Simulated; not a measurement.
Crystal: CaNi3.

```
Ni Ca
1.0
     2.48857    1.43678    7.99706
    -2.48857    1.43678    7.99706
     0.00000   -2.87355    7.99706
Ni Ca
9 3
Direct
  0.50000 0.50000 0.50000
  0.33253 0.33253 0.33253
  0.66747 0.66747 0.66747
  0.58020 0.08266 0.58020
  0.58020 0.58020 0.08266
  0.08266 0.58020 0.58020
  0.41980 0.91734 0.41980
  0.41980 0.41980 0.91734
  0.91734 0.41980 0.41980
  0.00000 0.00000 0.00000
  0.14031 0.14031 0.14031
  0.85969 0.85969 0.85969
```

The cell is a database's computed one.

- Program: an electronic-structure code
- Task: relaxation of cell and atoms
- Functional: BLYP
- Dispersion: D3(BJ)
- Potentials or basis: built-in PAW
- Cutoff: 420 eV (not typed: the program's choice for these potentials)
- k mesh: 6 × 6 × 6
- Occupations: fermi-dirac, width 0.05 eV
- Spin: collinear spin, ferromagnetic start
- Starting moments: [1.0, 1.0, 1.0, 1.0, 1.0, 1.0, 1.0, 1.0, 1.0, 0.0, 0.0, 0.0] μB

At the start: volume 14.30 Å³/atom.

Q: How do energy, volume and symmetry change on relaxing?

A: It ends after 6 steps and the volume is 13.79 Å³/atom (-3.6 %); space group R-3m (No. 166, to 0.05 Å); moment 1.99 μB per cell.

Step by step:
```csv
step,energy change (eV),largest force (eV/Å),volume (Å³)
1,0.0000,0.1111,171.56
2,-0.0850,0.0962,166.72
3,-0.0901,0.1164,165.11
4,-0.0912,0.0205,165.64
5,-0.0924,0.0038,165.46
6,-0.0909,0.0038,165.46
```

Final structure:
```
CELL_PARAMETERS angstrom
2.44841 1.41359 7.96758
-2.44841 1.41359 7.96758
0.00000 -2.82718 7.96758
ATOMIC_POSITIONS crystal
Ni 0.50000 0.50000 0.50000
Ni 0.33261 0.33261 0.33261
Ni 0.66739 0.66739 0.66739
Ni 0.58168 0.08159 0.58168
Ni 0.58168 0.58168 0.08159
Ni 0.08159 0.58168 0.58168
Ni 0.41832 0.91841 0.41832
Ni 0.41832 0.41832 0.91841
Ni 0.91841 0.41832 0.41832
Ca 0.00000 0.00000 0.00000
Ca 0.14035 0.14035 0.14035
Ca 0.85965 0.85965 0.85965
```

Caveat: the plane-wave basis is chosen anew once the cell has moved, so the energies of steps on either side of that aren't comparable; the PAW data sets come from PBE, with cores solved anew for the run's functional, which leaves a small shift of forces and pressure.

Run time: the BLYP+D3(BJ) cell relaxation behind this (12 atoms in its input) needed 4.5 min (wall time) on 4 threads of Intel Xeon at 2.5 GHz (Skylake/Cascade Lake), with a peak memory of 1.5 GiB. The command was `dft run input.yaml --threads 4 --pin off --max-ram 11264MiB --backend cpu --events-out ev --progress --plain --runs-dir out`. The host was shared with other jobs. The program was a development build.
